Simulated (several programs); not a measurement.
ZrS₃ (P2_1/m) from semi-empirical methods to plane-wave DFT

ZrS₃ (P2_1/m) from a database structure, relaxed with r2SCAN+rVV10 in the unnamed code, was computed with several methods. The symmetry is P2_1/m (No. 11, monoclinic); conventional cell a = 5.152 Å, b = 3.638 Å, c = 9.009 Å, β = 97.4°, 20.93 Å³ an atom. Around Zr lie 8 S at 2.61–2.73 Å; around S lie 1 S at 2.07 Å and 2 Zr at 2.62 Å; around S lie 4 Zr at 2.61–2.73 Å; around S lie 1 S at 2.07 Å and 2 Zr at 2.61 Å. Calculated for a static, non-magnetic cell.

```cif
data_structure
_symmetry_space_group_name_H-M 'P2_1/m'
_symmetry_Int_Tables_number 11
_cell_length_a 5.1519
_cell_length_b 3.6379
_cell_length_c 9.0094
_cell_angle_alpha 90.000
_cell_angle_beta 97.404
_cell_angle_gamma 90.000
_cell_volume 167.45
loop_
_atom_site_label
_atom_site_type_symbol
_atom_site_symmetry_multiplicity
_atom_site_Wyckoff_symbol
_atom_site_fract_x
_atom_site_fract_y
_atom_site_fract_z
_atom_site_occupancy
Zr1 Zr 2 e 0.28473 0.75000 0.65460 1
S1 S 2 e 0.87367 0.75000 0.16840 1
S2 S 2 e 0.23743 0.25000 0.44551 1
S3 S 2 e 0.52720 0.25000 0.82840 1
```

Gaps and times are for a single point on this cell; volume and bulk modulus come from each method's own relaxation or energy curve at fixed shape, which is too stiff where a cell has free coordinates or axes. Times are rough, from shared hosts (AMD EPYC 7R13 Processor; Arm Neoverse V1; NVIDIA H100 80GB HBM3), and each method has its own mesh and cell size. A double dagger marks a value from a curve with shape and coordinates held. PM6 (MOPAC), PM7 (MOPAC), GFN1-xTB (tblite), GFN2-xTB (tblite) treat a cluster of cells at its zone centre, which samples few k points: where these miss a band edge, the gap comes out too large for that reason alone. Gaps from k meshes are read at a limited set of points (mesh, symmetry points, PBE's band edges), so each method's own least gap may be somewhat smaller. xTB and the PM methods were fitted mostly to molecules, and can miss a solid's gap by electronvolts. Minimal bases can be far off for gaps. Times of the plane-wave rungs are withheld (a dash), since they come from other jobs, hosts and meshes; the meshes of hybrids and Hartree-Fock don't converge their gaps to the digits shown. Curves at held shape can't give the bulk modulus of a layered or molecular crystal, so none is listed. GLLB-SC's gap includes the derivative discontinuity. d marks a direct gap, i an indirect one (no mark: not told apart), a dash a value that wasn't computed or didn't pass its checks.

| method | kind | gap (eV) | own volume (Å³/atom) | bulk modulus (GPa) | atoms computed | processor time |
| --- | --- | --- | --- | --- | --- | --- |
| PBE-D3(BJ) | semilocal | – | 20.29 | – | 8 | – |
| r2SCAN+rVV10 | semilocal | – | 20.93 | – | 8 | – |
| PBE-D4 | semilocal | – | 20.59 | – | 8 | – |
| GFN1-xTB (tblite) | tight binding | 1.05 | 20.28‡ | – | cluster | – |
| light PBE (260 eV, its own mesh) | light plane-wave | 1.10 i | 21.43‡ | – | 8 | 3.6 s |
| GFN2-xTB (tblite) | tight binding | 0.92 | 22.67‡ | – | cluster | – |
| PBE/SZV (CP2K) | small basis | 0.86 d | 20.47‡ | – | 8 | – |
| LDA | semilocal | 0.97 i | – | – | 8 | – |
| PM7 (MOPAC) | semi-empirical | 6.33 | – | – | cluster | – |
| PBE | semilocal | 1.11 i | – | – | 8 | – |
| PBE+SOC | semilocal | 1.11 i | – | – | 8 | – |
| PBE/DZVP (CP2K) | small basis | 1.14 i | 21.14‡ | – | 8 | – |
| PBE0 | hybrid | 2.71 i | – | – | 8 | – |
| r2SCAN | semilocal | 1.46 i | – | – | 8 | – |
| HSE06 | hybrid | 1.99 i | – | – | 8 | – |
| PM6 (MOPAC) | semi-empirical | 3.13 | – | – | cluster | – |
| r2SCAN0 | hybrid | 2.95 i | – | – | 8 | – |
| GLLB-SC (GPAW) | model potential | 2.20 | – | – | 8 | – |
| DDH-PBE0 | hybrid | 1.93 i | – | – | 8 | – |

Against HSE06 (1.99 eV) the nearest gap at the points sampled is that of DDH-PBE0 (-0.06 eV) and the farthest that of PM7 (MOPAC) (+4.34 eV). HSE06 is only a yardstick of convenience, and nearness to it can be luck.

Only the rows marked +SOC include spin-orbit coupling.
